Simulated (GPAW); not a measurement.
Here is a GPAW 26.7.0 calculation.

The input run.py:

```python
from ase.dft.bandgap import bandgap
from ase.io import read, write
from ase.units import GPa
from gpaw import GPAW, PW

atoms = read('AlAs.cif')

calc = GPAW(mode=PW(500),
            xc='PBE',
            kpts={'size': (7, 7, 7), 'gamma': True},
            occupations={'name': 'fermi-dirac', 'width': 0.05},
            nbands=11,
            convergence={'density': 1e-05, 'energy': 1e-05},
            maxiter=80,
            txt='gpaw.txt')
atoms.calc = calc
energy = atoms.get_potential_energy()
forces = atoms.get_forces()
stress = atoms.get_stress()
calc.write('gs.gpw')
write('result.traj', atoms)
print(f'Energy: {energy:.6f} eV')
print('Forces (eV/A):')
print(forces.round(4))
print('Stress (GPa):', (stress / GPa).round(3))
print('Fermi level:', round(calc.get_fermi_level(), 4), 'eV')
print(f'Gap: {bandgap(calc)[0]:.4f} eV, direct: {bandgap(calc, direct=True)[0]:.4f} eV')
```

Contents of AlAs.cif:

```cif
data_AlAs
_cell_length_a 4.05546440
_cell_length_b 4.05546440
_cell_length_c 4.05546440
_cell_angle_alpha 60.00000000
_cell_angle_beta 60.00000000
_cell_angle_gamma 60.00000000
_space_group_name_H-M_alt 'P1'
_space_group_name_Hall 'P 1'
_space_group_IT_number 1
loop_
_space_group_symop_operation_xyz
'x,y,z'
loop_
_atom_site_label
_atom_site_type_symbol
_atom_site_symmetry_multiplicity
_atom_site_Wyckoff_symbol
_atom_site_fract_x
_atom_site_fract_y
_atom_site_fract_z
_atom_site_occupancy
As1 As 1 a 0.7500000000 0.7500000000 0.7500000000 1
Al1 Al 1 a 0.0000000000 0.0000000000 0.0000000000 1
```

Potentials or basis: GPAW PAW data sets (gpaw-data 1.2.1), pw.

The run is started by

```sh
$ OMP_NUM_THREADS=1 python run.py
```

(1) Predict the pressure.

(2) Predict the band gap on the k mesh.

Answers

(1) 0.0 GPa.

(2) 1.60 eV, indirect (least direct gap 1.76 eV).

Caveat: the cutoff is short for stress and forces, so pressures can be off by a GPa or more; an odd mesh through Γ misses points on the zone boundary, where band edges often lie.

Run time: the PBE single point behind this (2 atoms in its input) needed 7.3 s on one thread of Arm Neoverse V1. The host was shared, so the time is rough.
